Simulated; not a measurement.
## Mo: the effect of functional

Crystal: Mo.

```
Mo
1.0
    -1.56240    1.56240    1.56240
     1.56240   -1.56240    1.56240
     1.56240    1.56240   -1.56240
Mo
1
Direct
  0.00000 0.00000 0.00000
```

The cell isn't the ideal one: volume scaled by 0.96.

Alike in all runs:

```yaml
Program: an electronic-structure code
Task: single point
Potentials_or_basis: all-electron LAPW, scalar-relativistic
Basis_error_allowed: 0.001 eV/atom
k_mesh: 12 × 12 × 12
Occupations: fermi-dirac, width 0.05 eV
Spin: no spin polarisation
```

```csv
functional,cutoff,pressure (GPa)
LDA,255 eV (chosen from the basis error),-3.7
PBEsol,256 eV (chosen from the basis error),?
r2SCAN,256 eV (chosen from the basis error),6.9
```

Question: What does the run with functional PBEsol give?

Answer: Pressure 1.2 GPa.

Run times: 3 timed runs behind this took 4.7 to 9.3 s of wall time each, on one thread of Arm Neoverse N1 or Arm Neoverse V2. The hosts were shared, so the times are rough. The program was a development build.
